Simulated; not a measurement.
GdZn: the effect of starting spin order

The system is GdZn.

```
Gd Zn
1.0
     3.61800    0.00000    0.00000
     0.00000    3.61800    0.00000
     0.00000    0.00000    3.61800
Gd Zn
1 1
Direct
  0.00000 0.00000 0.00000
  0.50000 0.50000 0.50000
```

Alike in all runs:

```yaml
Program: an electronic-structure code
Task: single point
Functional: PBEsol
Potentials_or_basis: built-in PAW
Cutoff: "420 eV (not typed: the program's choice for these potentials)"
k_mesh: 7 × 7 × 7
Occupations: fermi-dirac, width 0.05 eV
```

Problem. One run gave: energy over the lowest run 3709.3 meV/atom; final net moment 0.00 μB; final largest site moment 0.00 μB. Which starting spin order did it use?
A. fm
B. ferromagnetic start, larger moments
C. spin off
D. random

Solution. C.

```tsv
starting spin order	spin	starting moments	energy over the lowest run (meV/atom)	final net moment (μB)	final largest site moment (μB)
spin off	no spin polarisation	-	3709.3	0.00	0.00
fm	collinear spin, ferromagnetic start	[7.0, 0.0] μB	0.0	7.43	7.12
random	collinear spin, random start	[-6.43, 0.0] μB	0.0	-7.43	7.12
ferromagnetic start, larger moments	collinear spin, ferromagnetic start	[8.5, 0.0] μB	0.0	7.43	7.12
```

Run times: 4 timed runs behind this (PBEsol single point; inputs of 2 atoms) needed 1.1 to 3.4 s of wall time each, on 2 threads of Arm Neoverse V2. Launch command: `dft run input.yaml --threads 2 --pin off --max-ram 5632MiB --backend cpu --events-out ev --progress --plain --runs-dir out`. The hosts were shared, so the times are rough. The program was a development build.
